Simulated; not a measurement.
# CoPd: the effect of functional

CoPd:

```
CELL_PARAMETERS angstrom
1.31846 0.76121 4.20626
-1.31846 0.76121 4.20626
0.00000 -1.52242 4.20626
ATOMIC_POSITIONS crystal
Pd 0.50000 0.50000 0.50000
Co 0.00000 0.00000 0.00000
```

The cell comes from a database or a generator and needn't be the stable form of this composition.

The cell isn't the ideal one: volume scaled by 0.94.

Alike in all runs:

* Program: an electronic-structure code
* Task: single point
* Potentials or basis: built-in PAW
* k mesh: 11 × 11 × 11
* Occupations: fermi-dirac, width 0.05 eV
* Spin: collinear spin, ferromagnetic start
* Starting moments: [0.0, 2.0] μB

| functional | cutoff | pressure (GPa) | moment (μB) |
| --- | --- | --- | --- |
| LDA | 420 eV (not typed: the program's choice for these potentials) | ? | ? |
| PBEsol | 420 eV (not typed: the program's choice for these potentials) | 1.8 | 2.16 |
| r2SCAN | 500 eV (not typed: the program's choice for these potentials) | 6.9 | 2.21 |

Q: What does the run with functional LDA give?

A: Pressure -5.2 GPa; moment 2.14 μB.

Caveats: the PAW data sets come from PBE, with cores solved anew for the run's functional, which leaves a small shift of forces and pressure; the magnetic or orbital state may not be the lowest (some runs).

Wall time of the runs with 2 atoms in the input: LDA single point, 13 s; PBEsol single point, 13 s; r2SCAN single point, 39 s. They ran on one thread of Intel Xeon at 2.3 GHz. The times give a sense of scale, and aren't a controlled comparison. The hosts were shared, and the program was a development build.
